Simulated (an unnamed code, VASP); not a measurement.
This is a calculation of InAs for the unnamed code.

The input input.yaml:

```yaml
crystal:
  lattice:
    - [4.3113997005, 0.0, 0.0]
    - [-2.1556998503, 3.7337816665, 0.0]
    - [0.0, 0.0, 7.08878558]
  atoms:
    - { symbol: In, position: [0.3333333333, 0.6666666667, 0.00058814] }
    - { symbol: In, position: [0.6666666667, 0.3333333333, 0.50058814] }
    - { symbol: As, position: [0.3333333333, 0.6666666667, 0.37491186] }
    - { symbol: As, position: [0.6666666667, 0.3333333333, 0.87491186] }
hamiltonian:
  xc: pbe
  pseudopotentials: { kind: paw }
kpoints:
  mp_grid: { grid: [7, 7, 4] }
scf:
  occupations: { method: gaussian, width: 0.019 }
output:
  forces: true
  stress: true
  eigenvalues: true
```

Potentials or basis: unnamed-code PAW.

Launch:

```console
$ dft run input.yaml --threads 2 --pin off --max-ram 5632MiB --backend cpu --events-out ev --progress --plain --runs-dir out
```

Task: Set up the same calculation for VASP 6.6.1. Potentials there: VASP PAW PBE potentials, release 64 (In_d, As).

Result: As run (the cutoff follows the program's own potentials):

Contents of INCAR:

```
SYSTEM = InAs
ALGO = Normal
EDIFF = 1E-6
ENCUT = 520
GGA = PE
ISIF = 2
ISMEAR = 0
LASPH = .TRUE.
LCHARG = .TRUE.
LELF = .TRUE.
LREAL = .FALSE.
LVHAR = .TRUE.
LWAVE = .FALSE.
NELM = 60
PREC = Accurate
SIGMA = 0.019000000000000003
```

KPOINTS

```
k-points
0
G
  7 7 4
  0 0 0
```

File POSCAR:

```
InAs
1.0
    4.3113997005      0.0000000000      0.0000000000
   -2.1556998503      3.7337816665      0.0000000000
    0.0000000000      0.0000000000      7.0887855800
In As
2 2
Direct
    0.3333333333      0.6666666667      0.0005881400
    0.6666666667      0.3333333333      0.5005881400
    0.3333333333      0.6666666667      0.3749118600
    0.6666666667      0.3333333333      0.8749118600
```

Potentials or basis: VASP PAW PBE potentials, release 64 (In_d, As).

Run with:

```sh
$ cat potpaw_PBE.64/In_d/POTCAR potpaw_PBE.64/As/POTCAR > POTCAR
$ mpirun -np 1 vasp_std > vasp.out
```

Both were run:

|  | VASP | unnamed code | unnamed code less VASP |
| --- | --- | --- | --- |
| gap on the k mesh at the Fermi level (eV) | none | none | - |
| pressure (GPa) | 2.0 | 2.0 | -0.06 |
| rms of the force components (eV/Å) | 0.006 | 0.006 | 0.0000 |

Atom by atom the forces differ by 0.000 eV/Å (rms over components). A gap of «none» marks a metal or a gap that the smearing closes. The two sets of potentials don't hold the same shells in valence.

Caveats: this crystal is a semiconductor, whose small gap the functional closes, so the metal is an error of the method.

Cost of the runs:

|  | unnamed code | VASP |
| --- | --- | --- |
| wall time | 4.8 s | not given |
| run on | 2 threads | 1 core |
| processor | Arm Neoverse V1 | Intel Xeon Platinum 8488C (Sapphire Rapids) |
| launch command | `dft run input.yaml --threads 2 --pin off --max-ram 5632MiB --backend cpu --events-out ev --progress --plain --runs-dir out` | `mpirun -np 1 vasp_std > vasp.out` |

Each run was timed once on a shared host, so it is rough. A run may also have computed things that aren't shown. The unnamed code was a development build. These times show the scale of the cost.
